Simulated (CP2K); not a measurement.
## W2C in CP2K: the effect of functional

W2C:

```
W C
1.0
     3.07005    0.00000    0.00000
    -1.53502    2.65874    0.00000
     0.00000    0.00000    4.67843
W C
2 1
Direct
  0.66667 0.33333 0.25367
  0.33333 0.66667 0.74633
  0.00000 0.00000 0.00000
```

The cell comes from a database or a generator and needn't be the stable form of this composition.

Alike in all runs:

| Item | Value |
| --- | --- |
| Program | CP2K 2026.2 |
| Task | band structure |
| k mesh | 10 × 10 × 6 |
| Occupations | fermi-dirac, width 0.05 eV |
| Spin | no spin polarisation |

```tsv
functional	potentials or basis	pressure (GPa)	largest force (eV/Å)
LDA	GTH_POTENTIALS W GTH-PADE-q14, C GTH-PADE-q4; TZVP-MOLOPT-PBE-GTH basis	-92.1	1.45
PBEsol	POTENTIAL_UZH W GTH-PBE-q14, C GTH-PBE-q4; TZVP-MOLOPT-PBE-GTH basis	-10.4	0.12
RPBE	POTENTIAL_UZH W GTH-PBE-q14, C GTH-PBE-q4; TZVP-MOLOPT-PBE-GTH basis	-1.6	0.01
revPBE	POTENTIAL_UZH W GTH-PBE-q14, C GTH-PBE-q4; TZVP-MOLOPT-PBE-GTH basis	-2.3	0.01
BLYP	GTH_POTENTIALS W GTH-BLYP-q14, C GTH-BLYP-q4; TZVP-MOLOPT-PBE-GTH basis	-2.9	0.45
r2SCAN	POTENTIAL_UZH W GTH-SCAN-q14, C GTH-SCAN-q4; TZVP-MOLOPT-SCAN-GTH basis	?	?
```

Question: What does the run with functional r2SCAN give?

Answer: Pressure -10.0 GPa; largest force 0.07 eV/Å.

Caveats: the basis of atomic orbitals isn't converged, which shifts pressures, moduli and gaps; the potentials were made for another functional, which shifts forces and pressure (some runs); the pressure on the cell as given is tens of GPa (some runs); forces of over 1 eV/Å show positions far from the minimum, so gaps and moduli don't describe the material at rest (some runs).

Runs at the PBE level aren't shown here.

Wall time of the runs with 3 atoms in the input: revPBE band structure, 2.2 min; RPBE band structure, 2.2 min; LDA band structure, 2.5 min; BLYP band structure, 2.8 min; PBEsol band structure, 4.2 min; r2SCAN band structure, 8.8 min. They ran on one thread of Arm Neoverse V1. Launch command: `OMP_NUM_THREADS=1 cp2k.psmp -i w2c_bands.inp -o w2c_bands.out`. Each time covers all that its run computed. The hosts were shared with other jobs, which can slow a run.
